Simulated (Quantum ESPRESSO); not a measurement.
Crystal: TlBr.

```
CELL_PARAMETERS angstrom
3.98000 0.00000 0.00000
0.00000 3.98000 0.00000
0.00000 0.00000 3.98000
ATOMIC_POSITIONS crystal
Tl 0.00000 0.00000 0.00000
Br 0.50000 0.50000 0.50000
```

Base run:

```yaml
Program: Quantum ESPRESSO 7.5
Functional: AM05
Potentials_or_basis: SG15 PBE 1.2
Cutoff: 844 eV
Density_cutoff: 3374 eV
k_mesh: 7 × 7 × 7
Occupations: fermi-dirac, width 0.05 eV
Spin: no spin polarisation
```

Its results: pressure -0.1 GPa.

Problem. The run is repeated on the same cell with these changes: functional from AM05 to LDA. What comes out?

Solution. Pressure -2.6 GPa.

LDA binds more tightly than AM05, so the same cell stands under less pressure.

Caveats: the potentials were made for another functional, which shifts forces and pressure.

Wall times with 2 atoms in the input: LDA band structure, 96 s; AM05 band structure, 1.9 min. They ran on one thread of Intel Xeon Platinum 8259CL (Skylake/Cascade Lake). This isn't a like-for-like benchmark. The hosts were shared with other jobs.
